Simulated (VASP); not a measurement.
# MnO: how does this run end? (surface energy)

MnO, slab, 12 atoms in the cell. PBE; PAW potentials Mn_pv, O (PBE set).

INCAR.step1:
```
SYSTEM = MnO
PREC = Accurate
ENCUT = 525
EDIFF = 1E-6
ISMEAR = 1
SIGMA = 0.1
LREAL = .False.
LASPH = .True.
ALGO = Normal
NELM = 120
LWAVE = .False.
LCHARG = .False.
GGA = PE
KPAR = 8
ISPIN = 2
MAGMOM = 4 0
LMAXMIX = 4
LORBIT = 11
```

INCAR.step2, as INCAR.step1 but for:
```
- MAGMOM = 4 0
+ MAGMOM = 4 4 4 4 4 4 0 0 0 0 0 0
```

INCAR.step3, as INCAR.step2 but for:
```
+ LVHAR = .True.
+ LVACPOTAV = .True.
+ LDIPOL = .True.
+ IDIPOL = 3
+ DIPOL = 0.5 0.5 0.5
+ IBRION = 2
+ NSW = 30
+ EDIFFG = -0.02
+ ISIF = 3
```

KPOINTS.step1:
```
Automatic mesh
0
Gamma
  9 6 34
  0 0 0
```

KPOINTS.step2:
```
Automatic mesh
0
Gamma
  9 6 1
  0 0 0
```

POSCAR.step1:
```
MnO
1.0
    3.1413352197      0.0000000000      0.0000000000
    0.0000000000      4.4425188716      0.0000000000
    1.5706676099      2.2212594358      1.5706676099
Mn O
1 1
Direct
    0.0000000000      0.0000000000      0.0000000000
    0.0000000000      0.5000000000      0.0000000000
```

POSCAR.step2:
```
MnO
1.0
    3.1413352197      0.0000000000      0.0000000000
    0.0000000000      4.4425188716      0.0000000000
    0.0000000000      0.0000000000     19.8533380480
Mn O
6 6
Direct
    0.2500000000      0.2500000000      0.3022161807
    0.7500000000      0.7500000000      0.3813297084
    0.2500000000      0.2500000000      0.4604432361
    0.7500000000      0.7500000000      0.5395567639
    0.2500000000      0.2500000000      0.6186702916
    0.7500000000      0.7500000000      0.6977838193
    0.2500000000      0.7500000000      0.3022161807
    0.7500000000      0.2500000000      0.3813297084
    0.2500000000      0.7500000000      0.4604432361
    0.7500000000      0.2500000000      0.5395567639
    0.2500000000      0.7500000000      0.6186702916
    0.7500000000      0.2500000000      0.6977838193
```

POSCAR.step3:
```
MnO
1.0
    3.1413352197      0.0000000000      0.0000000000
    0.0000000000      4.4425188716      0.0000000000
    0.0000000000      0.0000000000     19.8533380480
Mn O
6 6
Selective dynamics
Direct
    0.2500000000      0.2500000000      0.3022161807  T T T
    0.7500000000      0.7500000000      0.3813297084  T T T
    0.2500000000      0.2500000000      0.4604432361  F F F
    0.7500000000      0.7500000000      0.5395567639  F F F
    0.2500000000      0.2500000000      0.6186702916  T T T
    0.7500000000      0.7500000000      0.6977838193  T T T
    0.2500000000      0.7500000000      0.3022161807  T T T
    0.7500000000      0.2500000000      0.3813297084  T T T
    0.2500000000      0.7500000000      0.4604432361  F F F
    0.7500000000      0.2500000000      0.5395567639  F F F
    0.2500000000      0.7500000000      0.6186702916  T T T
    0.7500000000      0.2500000000      0.6977838193  T T T
```

Commands (each step's output is kept before the next begins):
```
cat potpaw_PBE.64/Mn_pv/POTCAR potpaw_PBE.64/O/POTCAR > POTCAR
cp INCAR.step1 INCAR
cp KPOINTS.step1 KPOINTS
cp POSCAR.step1 POSCAR
mpirun -np 8 vasp_std > vasp.out
rm WAVECAR CHG
cp INCAR.step2 INCAR
cp KPOINTS.step2 KPOINTS
cp POSCAR.step2 POSCAR
mpirun -np 8 vasp_std > vasp.out
rm WAVECAR CHG
cp INCAR.step3 INCAR
cp POSCAR.step3 POSCAR
mpirun -np 8 vasp_std > vasp.out
```

## Answer

NSW stops the run before it has reached its goal.

Cause: cell shape and volume relaxed with vacuum in the cell. ISIF = 3 changes the vacuum and strains the slab, which should keep the bulk's lattice in its plane.

Changes that mend it:
```
(step 3)
- ISIF = 3
+ ISIF = 2
```

The faulty run was also given a lower NSW, to keep it short.

Timing: 3 timed runs behind this (1 unconverged or failed) lasted 29 min to 2.9 h of wall time each, on 8 MPI ranks of Intel Xeon 6975P-C (Granite Rapids). For example: PBE relaxation, 2.9 h. The hosts were shared with other jobs, which can slow a run.
